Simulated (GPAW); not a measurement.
Crystal: BiSe.

```
CELL_PARAMETERS angstrom
0.00000 2.99500 2.99500
2.99500 0.00000 2.99500
2.99500 2.99500 0.00000
ATOMIC_POSITIONS crystal
Bi 0.00000 0.00000 0.00000
Se 0.50000 0.50000 0.50000
```

Measurements of this composition are mostly on another form, of space group No. 164.

Base run:

```yaml
Program: GPAW 26.7.0
Functional: LDA
Potentials_or_basis: the program's PAW data sets (release 1.2.1) made for this functional
Cutoff: 500 eV
Basis: pw
k_mesh: 6 × 6 × 6
Occupations: fermi-dirac, width 0.05 eV
Spin: no spin polarisation
```

Its results: band gap on the k mesh none (metal or under the smearing width); pressure 0.9 GPa.

Problem. The run is repeated on the same cell with these changes: functional from LDA to PBE; potentials or basis from the program's PAW data sets (release 1.2.1) made for this functional to GPAW PAW data sets (gpaw-data 1.2.1); cutoff from 500 eV to 450 eV. What comes out?

Solution. Band gap on the k mesh none (metal or under the smearing width); pressure 5.4 GPa.

Caveats: the cutoff is short for stress and forces, so pressures can be off by a GPa or more; spin-orbit coupling is left out, which moves the levels of the heavy elements.

Wall-clock times with 2 atoms in the input: PBE single point, 7 s on one thread of Arm Neoverse V2; LDA single point, 11 s on one thread of Arm Neoverse V1. The times give a sense of scale, and aren't a controlled comparison. The hosts were shared, so the times are rough.
